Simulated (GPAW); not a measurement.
# PbO (Litharge) (P4/nmm) in GPAW: further runs, part 2 of 2

GPAW 26.7.0.

**4. Hybrid scf, PBE-EpsX (volume scaled by 0.92)**

Input file run.py:

```python
from ase.dft.bandgap import bandgap
from ase.io import read, write
from gpaw import GPAW, PW

atoms = read('POSCAR')

calc = GPAW(mode=PW(600),
            xc={'name': '0.843_GGA_X_PBE+1.0_GGA_C_PBE', 'fraction': 0.157, 'omega': 0.0, 'backend': 'pw'},
            kpts={'size': (2, 2, 2), 'gamma': True},
            occupations={'name': 'fermi-dirac', 'width': 0.001},
            nbands=33,
            convergence={'density': 0.0001},
            symmetry={'point_group': False},
            maxiter=40,
            txt='gpaw.txt')
atoms.calc = calc
energy = atoms.get_potential_energy()
calc.write('gs.gpw')
write('result.traj', atoms)
print(f'Energy: {energy:.6f} eV')
print('Fermi level:', round(calc.get_fermi_level(), 4), 'eV')
print(f'Gap: {bandgap(calc)[0]:.4f} eV, direct: {bandgap(calc, direct=True)[0]:.4f} eV')
```

Input file POSCAR:

```
PbO
1.0
    3.8806294166      0.0000000000      0.0000000000
    0.0000000000      3.8806294166      0.0000000000
    0.0000000000      0.0000000000      4.8726700194
Pb O
2 2
Direct
    0.5000000000      0.0000000000      0.7600000000
    0.0000000000      0.5000000000      0.2400000000
    0.5000000000      0.5000000000      0.0000000000
    0.0000000000      0.0000000000      0.0000000000
```

Potentials or basis: GPAW PAW data sets (gpaw-data 1.2.1), pw.

The run is started by

```console
OMP_NUM_THREADS=1 python run.py
```

gpaw.txt:

```text
__  _  _
 | _ |_)|_||  |
 |__||  | ||/\| - 26.7.0

Input parameters:
  mode=PW(ecut=600.0),
  convergence={'density': 0.0001},
  kpts=MonkhorstPack(size=(2, 2, 2), gamma=True),
  maxiter=40,
  nbands=33,
  occupations=Occupations(name='fermi-dirac', width=0.001),
  symmetry=Symmetry(point_group=False),
  xc=XC(name='0.843_GGA_X_PBE+1.0_GGA_C_PBE', fraction=0.157, omega=0.0, backend='pw')

Diagonalizing LCAO Hamiltonian
Converting LCAO to pw mode
   .---------.
  /|         |
 * |         |
 | |  Pb     |
 | |         |
 | |         |
 |Pb---------.
 |/    O    /
 O---------*

Atoms  # Å, Bohr magnetons
|   | symbol |        x |        y |        z |    initial magnetic moments |
|---|--------|----------|----------|----------|-----------------------------|
| 0 |     Pb | 1.940315 | 0.000000 | 3.703229 | ( 0.0000,  0.0000,  0.0000) |
| 1 |     Pb | 0.000000 | 1.940315 | 1.169441 | ( 0.0000,  0.0000,  0.0000) |
| 2 |      O | 1.940315 | 1.940315 | 0.000000 | ( 0.0000,  0.0000,  0.0000) |
| 3 |      O | 0.000000 | 0.000000 | 0.000000 | ( 0.0000,  0.0000,  0.0000) |

Unit cell  # Å
| periodic |        x |        y |        z |  lengths |    angles |
|----------|----------|----------|----------|----------|-----------|
|      yes | 3.880629 | 0.000000 | 0.000000 | 3.880629 | 90.000000 |
|      yes | 0.000000 | 3.880629 | 0.000000 | 3.880629 | 90.000000 |
|      yes | 0.000000 | 0.000000 | 4.872670 | 4.872670 | 90.000000 |

Number of symmetries: 1
Symmetry operations  # r_c * U_cc + t_c -> r_c
|   | kind |            matrix            |
|---|------|------------------------------|
| 0 |  E   |  1, 0, 0,  0, 1, 0,  0, 0, 1 |

BZ-sampling:
  Number of BZ points: 8
  Number of IBZ points: 8

  Monkhorst-Pack size: [2, 2, 2]
  Monkhorst-Pack shift: [0.25, 0.25, 0.25]

K-points  # in reciprocal-cell coordinates
|   |                                coordinates |     weight |
|---|--------------------------------------------|------------|
| 0 | (  0.00000000,   0.00000000,   0.00000000) | 0.12500000 |
| 1 | (  0.00000000,   0.00000000,   0.50000000) | 0.12500000 |
| 2 | (  0.00000000,   0.50000000,   0.00000000) | 0.12500000 |
| 3 | (  0.00000000,   0.50000000,   0.50000000) | 0.12500000 |
| 4 | (  0.50000000,   0.00000000,   0.00000000) | 0.12500000 |
| 5 | (  0.50000000,   0.00000000,   0.50000000) | 0.12500000 |
| 6 | (  0.50000000,   0.50000000,   0.00000000) | 0.12500000 |
| 7 | (  0.50000000,   0.50000000,   0.50000000) | 0.12500000 |

Plane wave coefficients: 2456
Cutoff: 600.0 eV

Spin-components: 1 (collinear spins)
Bands:           33
Projectors:      22
Spin-degeneracy: 2
Datatype:        complex128

Parallelization:
  kpt:    1
  domain: 1
  band:   1

Density:
  Valence electrons: 40.0
  Components: 1
  Grid points: [24 24 28]
  Charge: 0.0  # |e|

Potential:
  Grid points: [24 24 28]

species:
  Pb:
    name:    Lead
    Z:       82.0
    valence: 14
    core:    68
    charge:  0.0  # [|e|]
    compensation charges:
      type: gauss
      rc: 0.38  # [Å]
      lmax: 2
    cutoffs:
      filter: 2.36  # [Å]
      core: 2.43  # [Å]
    projectors
    | kind |    occ | energy [eV] | rcut [Å] |
    |------|--------|-------------|----------|
    |   6s |  2.000 |     -11.969 |    1.259 |
    |   6p |  2.000 |      -3.506 |    1.275 |
    |   5d | 10.000 |     -21.211 |    1.217 |
    |    s |        |      15.243 |    1.259 |
    |    p |        |      23.705 |    1.275 |
    |    d |        |       6.001 |    1.217 |

    Using partial waves for Pb as LCAO basis

  O:
    name:    Oxygen
    Z:       8.0
    valence: 6
    core:    2
    charge:  0.0  # [|e|]
    compensation charges:
      type: gauss
      rc: 0.21  # [Å]
      lmax: 2
    cutoffs:
      filter: 1.17  # [Å]
      core: 0.83  # [Å]
    projectors
    | kind |    occ | energy [eV] | rcut [Å] |
    |------|--------|-------------|----------|
    |   2s |  2.000 |     -23.961 |    0.688 |
    |   2p |  4.000 |      -9.029 |    0.598 |
    |    s |        |       3.251 |    0.688 |
    |    p |        |      18.182 |    0.598 |
    |    d |        |       0.000 |    0.619 |

    Using partial waves for O as LCAO basis

Reference energy: -1138630.631331  # eV

eigensolver:
  PPCG
  Converge bands: occupied
  niter=2

density mixing:
  MSR1-Mixer
  Pratt-step length: 0.05
  Maximum mixing coefficient: 0.75
  Old densities: 10
  SVD Regularization: 0.005
  Good broyden scale: 1.0
  Trust region scale: 1.0
  Backstep threshold: 4.0
  History deletion threshold: 6.0
  Fourier metric: weight=20.0, sigma=0.015

occupation numbers:
  Fermi-Dirac:
    width: 0.0010  # eV

poisson solver:
  ecut: 4800.0  # eV

xc functional:
  name: 0.843_GGA_X_PBE+1.0_GGA_C_PBE with 2 nearest neighbor stencil

convergence criteria:
- Maximum integral of absolute [dens]ity change: 0.0001 electrons / valence electron
- Maximum [total energy] change in last 3 cyles: 0.0005 eV / valence electron
- Maximum integral of absolute [eigenst]ate change: 4e-08 eV^2 / valence electron
maximum number of iterations: 40

IBZ(<points: 8, symmetries: 1>)
Occupied bands: 20
SCF iterations
|iter     | |      energy | eigst |  dens |
|---------|-|-------------|-------|-------|
|iter:   1| |-3360.929036 | +0.46 |       |
|iter:   2| |  -25.736506 | -0.79 | -0.79 |
|iter:   3| |  -23.757201 | -1.00 | -0.99 |
|iter:   4| |  -23.376735 | -1.39 | -1.19 |
|iter:   5| |  -23.444748 | -2.65 | -1.44 |
|iter:   6| |  -23.426491 | -2.04 | -1.57 |
|iter:   7| |  -23.401081 | -2.99 | -1.90 |
|iter:   8| |  -23.401378 | -2.75 | -2.32 |
|iter:   9| |  -23.397078c| -4.10 | -2.41 |
|iter:  10| |  -23.395165c| -3.60 | -2.60 |
|iter:  11| |  -23.395329c| -5.25 | -3.17 |
|iter:  12| |  -23.395572c| -4.57 | -3.46 |
|iter:  13| |  -23.395309c| -5.29 | -3.09 |
|iter:  14| |  -23.395223c| -4.66 | -3.33 |
|iter:  15| |  -23.395242c| -6.69 | -4.16c|
|iter:  16| |  -23.395239c| -6.48 | -4.10c|
|iter:  17| |  -23.395240c| -7.77c| -4.90c|

Converged in 17 steps
Energy contributions relative to reference atoms: (reference = -1138630.631331)

Energy contributions:
  Kinetic:          64.952401
  Coulomb:         -59.520439
  Zero:             -0.219687
  External:          0.000000
  Xc:             3300.300493
  Entropy:          -0.000000
  Spinorbit:         0.000000
  Hybrid_Xc_Cc:     -3197.675910
  Hybrid_Xc_Vc:       -56.920374
  Hybrid_Xc_Vv:       -74.311723
  ----------------------------
  Free energy:     -23.395240
  Extrapolated:    -23.395240

dipole moment: (-27.073856, -27.073856, -27.407606)  # |e|*Ang

Fermi level: 6.470
Eigenvalues  # (at kpt = [0.000, 0.000, 0.000])
| band index |      eig [eV] | occ [0-2] |
|------------|---------------|-----------|
|          0 |       -14.317 |     2.000 |
|        ... |               |           |
|         12 |        -1.737 |     2.000 |
|         13 |        -1.117 |     2.000 |
|         14 |         0.857 |     2.000 |
|         15 |         0.857 |     2.000 |
|         16 |         3.750 |     2.000 |
|         17 |         3.784 |     2.000 |
[... 8 lines left out ...]
|         26 |        14.769 |     0.000 |
|         27 |        15.217 |     0.000 |
|        ... |               |           |
|         32 |        24.247 |     0.000 |

Gap: 1.740 eV
Transition (v -> c):
  (s=0, k=0, n=19, [0.00, 0.00, 0.00]) -> (s=0, k=6, n=20, [0.50, 0.50, 0.00])
Direct/indirect transitions are different
Direct gap: 3.509 eV
Transition at: (s=0, k=0, n=19, [0.00, 0.00, 0.00])
# Writing to gs.gpw (mode='')
```

stdout:

```text
Energy: -23.395240 eV
Fermi level: 6.4704 eV
Gap: 1.7403 eV, direct: 3.5088 eV
```

The run converged, but some of its settings lie outside the range that counts as converged, so its numbers aren't taken as properties of the crystal.

What came out:

- Free energy: -23.3952 eV
- Band gap on the k mesh: 1.74 eV, indirect (least direct gap 3.51 eV)

Caveat: the k mesh is coarse (spacing up to 0.81 Å⁻¹), so the values aren't converged, least of all with exact exchange; spin-orbit coupling is left out, which as a rule narrows the gap of such compounds by several tenths of an eV.
